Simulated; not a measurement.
# CaMnBi2 (P4/nmm)

The calculation used an electronic-structure code, DFT r2SCAN, scalar-relativistic, plane waves, PAW.

Plane waves to 500 eV, a k mesh through Γ of 8×8×4 on the computed 8-atom cell and Gaussian smearing (0.10 eV); collinear spin from starting moments 0 0 4.84 4.84 0 0 0 0 μB.

The structure is relaxed at this level of theory with its symmetry kept. Whether it is the stable form of this composition wasn't checked.

Symmetry: P4/nmm, No. 129, tetragonal system. Conventional cell: a = 4.512 Å, b = 4.512 Å, c = 11.247 Å, α = 90.00°, β = 90.00°, γ = 90.00°. Ca (site symmetry 4mm) has 8 Bi at 3.41 to 3.43 Å and 4 Mn at 3.79 Å as nearest neighbours. Around Mn (site symmetry -4m2) lie 4 Bi at 2.90 Å and 4 Mn at 3.19 Å. Bi (site symmetry -4m2) has 4 Bi at 3.19 Å and 4 Ca at 3.43 Å as nearest neighbours. Around Bi (site symmetry 4mm) lie 4 Mn at 2.90 Å.

| Item | Value |
| --- | --- |
| Volume per atom | 28.62 Å³ |
| Formation energy from the elements' standard states (uncorrected) | -0.475 eV/atom |
| Generalised Kohn–Sham band gap | none (metal) |
| Density of states at the Fermi level | 3.53 states/eV per cell |
| Löwdin character within 0.5 eV of the Fermi level | Bi 6p 43 %, Mn 3d 37 %, unprojected 16 % |
| Bader charges (e) | Ca (2 in the cell) 1.40, Mn (2 in the cell) 0.56, Bi (2 in the cell) -0.61, Bi (2 in the cell) -1.35 |
| Total moment | 9.37 μB per cell |
| Site moments (μB; atoms counted from 1 over the whole cell) | Mn (atom 3) 4.40, Mn (atom 4) 4.40 |

The state reached may not be the lowest one. Spin-orbit coupling is left out, which matters for the bands of heavy elements. The run saw a state lower than the one given here. Only parallel moments were tried here.

Only this magnetic start was tried.

Cost: 1 run of about 11 core-minutes, on Arm Neoverse V2 (shared hosts).